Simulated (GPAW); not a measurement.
# ErAs (Fm-3m) in GPAW: convergence with k mesh

Aim: find how far k mesh must go before the results for ErAs settle, at r2SCAN. This setting moves, with any that are tied to it; all else stays.

All numbers are computed with GPAW 26.7.0; they aren't measurements. Logs are shortened: lines on timing, memory, paths and dates and some standing lists are left out, and cuts for length are marked. The log counts tension as positive stress, the text compression.

## Step 1: The crystal as given

It takes space group Fm-3m (No. 225, cubic). The conventional cell has a = 5.732 Å, b = 5.732 Å, c = 5.732 Å, α = 90.00°, β = 90.00°, γ = 90.00°. Er (site symmetry m-3m) has 6 As at 2.87 Å as nearest neighbours. As (site symmetry m-3m) has 6 Er at 2.87 Å as nearest neighbours.

## Step 2: With k mesh 2 × 2 × 2

File run.py:

```python
from ase.dft.bandgap import bandgap
from ase.io import read, write
from ase.units import GPa
from gpaw import GPAW, PW

atoms = read('POSCAR')
atoms.set_initial_magnetic_moments([3.0, 0.0])

calc = GPAW(mode=PW(800),
            xc='MGGA_X_R2SCAN+MGGA_C_R2SCAN',
            kpts={'size': (2, 2, 2), 'gamma': True},
            occupations={'name': 'fermi-dirac', 'width': 0.05},
            nbands=27,
            convergence={'density': 1e-05, 'energy': 1e-05},
            maxiter=100,
            txt='gpaw.txt')
atoms.calc = calc
energy = atoms.get_potential_energy()
forces = atoms.get_forces()
stress = atoms.get_stress()
calc.write('gs.gpw')
write('result.traj', atoms)
print(f'Energy: {energy:.6f} eV')
print('Forces (eV/A):')
print(forces.round(4))
print('Stress (GPa):', (stress / GPa).round(3))
print('Moments:', calc.get_magnetic_moments().round(3))
print('Fermi level:', round(calc.get_fermi_level(), 4), 'eV')
print(f'Gap: {bandgap(calc)[0]:.4f} eV, direct: {bandgap(calc, direct=True)[0]:.4f} eV')
```

File POSCAR:

```
ErAs
1.0
    0.0000000000      2.8660000000      2.8660000000
    2.8660000000      0.0000000000      2.8660000000
    2.8660000000      2.8660000000      0.0000000000
Er As
1 1
Direct
    0.0000000000      0.0000000000      0.0000000000
    0.5000000000      0.5000000000      0.5000000000
```

Potentials or basis: GPAW PAW data sets (gpaw-data 1.2.1), pw.

Run with:

```console
OMP_NUM_THREADS=1 python run.py
```

gpaw.txt:

```text
__  _  _
 | _ |_)|_||  |
 |__||  | ||/\| - 26.7.0

Input parameters:
  mode=PW(ecut=800.0),
  convergence={'density': 1e-05, 'energy': 1e-05},
  kpts=MonkhorstPack(size=(2, 2, 2), gamma=True),
  maxiter=100,
  nbands=27,
  occupations=Occupations(name='fermi-dirac', width=0.05),
  xc=XC(name='MGGA_X_R2SCAN+MGGA_C_R2SCAN')

Diagonalizing LCAO Hamiltonian
Converting LCAO to pw mode

                As

       Er

Atoms  # Å, Bohr magnetons
|   | symbol |        x |        y |        z |    initial magnetic moments |
|---|--------|----------|----------|----------|-----------------------------|
| 0 |     Er | 0.000000 | 0.000000 | 0.000000 | ( 0.0000,  0.0000,  3.0000) |
| 1 |     As | 2.866000 | 2.866000 | 2.866000 | ( 0.0000,  0.0000,  0.0000) |

Unit cell  # Å
| periodic |        x |        y |        z |  lengths |    angles |
|----------|----------|----------|----------|----------|-----------|
|      yes | 0.000000 | 2.866000 | 2.866000 | 4.053136 | 60.000000 |
|      yes | 2.866000 | 0.000000 | 2.866000 | 4.053136 | 60.000000 |
|      yes | 2.866000 | 2.866000 | 0.000000 | 4.053136 | 60.000000 |

Number of symmetries: 48
Symmetry operations  # r_c * U_cc + t_c -> r_c
|    | kind |            matrix            |
|----|------|------------------------------|
|  0 |  σ   |  1, 0, 0,  1, 0,-1,  1,-1, 0 |
|  1 |  C2  |  1, 0, 0,  1,-1, 0,  1, 0,-1 |
|  2 |  E   |  1, 0, 0,  0, 1, 0,  0, 0, 1 |
|  3 |  σ   |  1, 0, 0,  0, 0, 1,  0, 1, 0 |
|  4 |  C4  |  1, 0,-1,  1, 0, 0,  1,-1, 0 |
|  5 |  S6  |  1, 0,-1,  1,-1, 0,  1, 0, 0 |
|  6 |  σ   |  1, 0,-1,  0, 1,-1,  0, 0,-1 |
|  7 |  C3  |  1, 0,-1,  0, 0,-1,  0, 1,-1 |
|  8 |  S6  |  1,-1, 0,  1, 0, 0,  1, 0,-1 |
|  9 |  C4  |  1,-1, 0,  1, 0,-1,  1, 0, 0 |
| 10 |  C3  |  1,-1, 0,  0,-1, 1,  0,-1, 0 |
| 11 |  σ   |  1,-1, 0,  0,-1, 0,  0,-1, 1 |
| 12 |  σ   |  0, 1, 0,  1, 0, 0,  0, 0, 1 |
| 13 |  C4  |  0, 1, 0,  0, 1,-1, -1, 1, 0 |
[... 174 lines left out ...]
|iter:  13| |  -28.940579 | -3.68 | -1.79 |  +2.8160|
|iter:  14| |  -28.980842 | -3.62 | -2.04 |  +2.8667|
|iter:  15| |  -28.997784 | -4.15 | -2.55 |  +2.8700|
|iter:  16| |  -29.023412 | -3.45 | -2.69 |  +2.9506|
|iter:  17| |  -29.017068 | -4.19 | -2.58 |  +2.9141|
|iter:  18| |  -29.018780 | -4.90 | -2.89 |  +2.9336|
|iter:  19| |  -29.017428 | -5.21 | -3.12 |  +2.9270|
|iter:  20| |  -29.017422 | -6.69 | -3.67 |  +2.9309|
|iter:  21| |  -29.016948 | -6.36 | -3.89 |  +2.9291|
|iter:  22| |  -29.017095 | -7.37 | -4.26 |  +2.9294|
|iter:  23| |  -29.017089c| -7.84c| -4.55 |  +2.9292|
|iter:  24| |  -29.017087c| -8.65c| -5.29c|  +2.9292|

Converged in 24 steps
Energy contributions relative to reference atoms: (reference = -417599.803307)

Energy contributions:
  Kinetic:         -37.131901
  Coulomb:          35.609172
  Zero:              0.382454
  External:          0.000000
  Xc:              -27.821332
  Entropy:          -0.110960
  Spinorbit:         0.000000
  ----------------------------
  Free energy:     -29.072567
  Extrapolated:    -29.017087

dipole moment: (-28.483049, -28.483049, -28.483049)  # |e|*Ang

Total magnetic moment: (0.000000, 0.000000, 2.929172)

Local magnetic moments
|        x |        y |         z |
|----------|----------|-----------|
| 0.000000 | 0.000000 |  2.632441 |  # Er   0
| 0.000000 | 0.000000 | -0.011523 |  # As   1

Fermi level: 8.015
Eigenvalues  # (at kpt = [0.000, 0.000, 0.000])
| band index |      eig [eV] | occ [0-1] |      eig [eV] | occ [0-1] |
|------------|---------------|-----------|---------------|-----------|
|          0 |       -42.903 |     1.000 |       -41.468 |     1.000 |
|        ... |               |           |               |           |
|          4 |        -3.839 |     1.000 |        -3.706 |     1.000 |
|          5 |         4.625 |     1.000 |         7.312 |     1.000 |
|          6 |         4.625 |     1.000 |         7.312 |     1.000 |
|          7 |         4.625 |     1.000 |         7.312 |     1.000 |
|          8 |         5.429 |     1.000 |         7.393 |     1.000 |
|          9 |         5.429 |     1.000 |         7.932 |     0.840 |
[... 8 lines left out ...]
|         18 |        11.100 |     0.000 |        11.478 |     0.000 |
|         19 |        11.100 |     0.000 |        11.478 |     0.000 |
|        ... |               |           |               |           |
|         26 |        24.496 |     0.000 |        24.915 |     0.000 |

No gap
No difference between direct/indirect transitions

Forces  # eV/Ang
|        x |        y |        z |
|----------|----------|----------|
|  0.00000 | -0.00000 | -0.00000 |  # Er   0
| -0.00000 | -0.00000 |  0.00000 |  # As   1

Stress tensor  # eV/Ang^3
|         x |         y |         z |
|-----------|-----------|-----------|
| -0.023975 |  0.000000 |  0.000000 |
|  0.000000 | -0.023975 |  0.000000 |
|  0.000000 |  0.000000 | -0.023975 |

# Writing to gs.gpw (mode='')
```

stdout:

```text
Energy: -29.017087 eV
Forces (eV/A):
[[ 0. -0. -0.]
 [-0. -0.  0.]]
Stress (GPa): [-3.841 -3.841 -3.841  0.     0.     0.   ]
Moments: [ 2.632 -0.012]
Fermi level: 8.015 eV
Gap: 0.0000 eV, direct: 0.0000 eV
```

Run time: 90 s. Hardware: 1 thread of Arm Neoverse V1, shared host; peak memory 1 GiB.

What came out:

- Free energy: -29.0726 eV
- Pressure: 3.8 GPa
- Band gap on the k mesh: none (metal or under the smearing width)
- Net moment: 2.93 μB per cell
- Site moments: Er +2.63; As -0.01 μB

## Step 3: With k mesh 3 × 3 × 3

run.py, as its differences from that of step 2:

```diff
@@ -10,3 +10,3 @@
             xc='MGGA_X_R2SCAN+MGGA_C_R2SCAN',
-            kpts={'size': (2, 2, 2), 'gamma': True},
+            kpts={'size': (3, 3, 3), 'gamma': True},
             occupations={'name': 'fermi-dirac', 'width': 0.05},
```

POSCAR is that of step 2.

Potentials or basis: GPAW PAW data sets (gpaw-data 1.2.1), pw.

Run with:

```console
OMP_NUM_THREADS=1 python run.py
```

Run time: 74 s. Hardware: 1 thread of Arm Neoverse V1, shared host; peak memory 1 GiB.

What came out:

* Free energy: -29.8737 eV
* Pressure: 4.3 GPa
* Band gap on the k mesh: none (metal or under the smearing width)
* Net moment: 2.78 μB per cell
* Site moments: Er +2.64; As +0.04 μB

## Step 4: With k mesh 4 × 4 × 4

run.py, as its differences from that of step 3:

```diff
@@ -10,3 +10,3 @@
             xc='MGGA_X_R2SCAN+MGGA_C_R2SCAN',
-            kpts={'size': (3, 3, 3), 'gamma': True},
+            kpts={'size': (4, 4, 4), 'gamma': True},
             occupations={'name': 'fermi-dirac', 'width': 0.05},
```

POSCAR is that of step 3.

Run with:

```console
OMP_NUM_THREADS=1 python run.py
```

Run time: 2.4 min. Hardware: 1 thread of Arm Neoverse V1, shared host; peak memory 1 GiB.

Results:

| Item | Value |
| --- | --- |
| Free energy | -29.9404 eV |
| Pressure | 3.5 GPa |
| Band gap on the k mesh | none (metal or under the smearing width) |
| Net moment | 2.86 μB per cell |
| Site moments | Er +2.68; As +0.05 μB |

## Step 5: With k mesh 5 × 5 × 5

run.py, as its differences from that of step 4:

```diff
@@ -10,3 +10,3 @@
             xc='MGGA_X_R2SCAN+MGGA_C_R2SCAN',
-            kpts={'size': (4, 4, 4), 'gamma': True},
+            kpts={'size': (5, 5, 5), 'gamma': True},
             occupations={'name': 'fermi-dirac', 'width': 0.05},
```

POSCAR is that of step 4.

Run with:

```console
OMP_NUM_THREADS=1 python run.py
```

Wall time 2.8 min (1 thread of Arm Neoverse V1, shared host); peak memory 1 GiB.

Results (log left out):

```yaml
Free_energy: -29.9523 eV
Pressure: 3.3 GPa
Band_gap_on_the_k_mesh: none (metal or under the smearing width)
Net_moment: 2.80 μB per cell
Site_moments: Er +2.68; As +0.03 μB
```

## Step 6: With k mesh 6 × 6 × 6

run.py, as its differences from that of step 5:

```diff
@@ -10,3 +10,3 @@
             xc='MGGA_X_R2SCAN+MGGA_C_R2SCAN',
-            kpts={'size': (5, 5, 5), 'gamma': True},
+            kpts={'size': (6, 6, 6), 'gamma': True},
             occupations={'name': 'fermi-dirac', 'width': 0.05},
```

POSCAR is that of step 5.

Potentials or basis: GPAW PAW data sets (gpaw-data 1.2.1), pw.

Run with:

```console
OMP_NUM_THREADS=1 python run.py
```

Run time: 4.3 min. Hardware: 1 thread of Arm Neoverse V1, shared host; peak memory 1 GiB.

Results (log left out):

* Free energy: -29.9557 eV
* Pressure: 3.2 GPa
* Band gap on the k mesh: none (metal or under the smearing width)
* Net moment: 2.83 μB per cell
* Site moments: Er +2.69; As +0.04 μB

## Step 7: With k mesh 7 × 7 × 7

run.py, as its differences from that of step 6:

```diff
@@ -10,3 +10,3 @@
             xc='MGGA_X_R2SCAN+MGGA_C_R2SCAN',
-            kpts={'size': (6, 6, 6), 'gamma': True},
+            kpts={'size': (7, 7, 7), 'gamma': True},
             occupations={'name': 'fermi-dirac', 'width': 0.05},
```

POSCAR is that of step 6.

Run with:

```console
OMP_NUM_THREADS=1 python run.py
```

Wall time 5.7 min (1 thread of Arm Neoverse V1, shared host); peak memory 1 GiB.

It converged, with:

```yaml
Free_energy: -29.9587 eV
Pressure: 3.1 GPa
Band_gap_on_the_k_mesh: none (metal or under the smearing width)
Net_moment: 2.82 μB per cell
Site_moments: Er +2.68; As +0.03 μB
```

## Step 8: With k mesh 9 × 9 × 9

run.py, as its differences from that of step 7:

```diff
@@ -10,3 +10,3 @@
             xc='MGGA_X_R2SCAN+MGGA_C_R2SCAN',
-            kpts={'size': (7, 7, 7), 'gamma': True},
+            kpts={'size': (9, 9, 9), 'gamma': True},
             occupations={'name': 'fermi-dirac', 'width': 0.05},
```

POSCAR is that of step 7.

Run with:

```console
OMP_NUM_THREADS=1 python run.py
```

Run time: 9.2 min. Hardware: 1 thread of Arm Neoverse V1, shared host; peak memory 1.1 GiB.

Results (log left out):

| Quantity | Value |
| --- | --- |
| Free energy | -29.9567 eV |
| Pressure | 3.1 GPa |
| Band gap on the k mesh | none (metal or under the smearing width) |
| Net moment | 2.85 μB per cell |
| Site moments | Er +2.69; As +0.04 μB |

## Step 9: Result

```csv
k mesh,"energy less the tightest run, at zero smearing (meV/atom)",pressure (GPa),largest site moment (μB),SCF cycles,CPU time (s),peak memory (GiB)
2 × 2 × 2,446.81,3.84,2.63,24,90,1
3 × 3 × 3,42.23,4.29,2.64,16,74,1
4 × 4 × 4,8.60,3.49,2.68,18,140,1
5 × 5 × 5,2.63,3.26,2.68,17,170,1
6 × 6 × 6,0.60,3.16,2.69,17,260,1
7 × 7 × 7,-1.25,3.14,2.68,18,340,1
9 × 9 × 9,0.00,3.08,2.69,18,550,1.1
```

Against the tightest run, the pressure stays within 0.1 GPa from 6 × 6 × 6 on; the largest site moment stays within 0.02 μB from 4 × 4 × 4 on. Not settled before the last step: the energy (to 1 meV/atom). Meshes of other sizes hit other points, so gaps and Fermi surfaces needn't settle smoothly. The tightest run that finished is the yardstick and may itself not be fully converged.

Caveats: one-centre terms of the f shell are cut off; the magnetic or orbital state may not be the lowest; the PAW data sets were made with another functional, which shifts forces and pressure a little; spin-orbit coupling is left out, which moves the levels of the heavy elements; without U or exact exchange the f levels are misplaced, which can close gaps and shift moments and volumes.
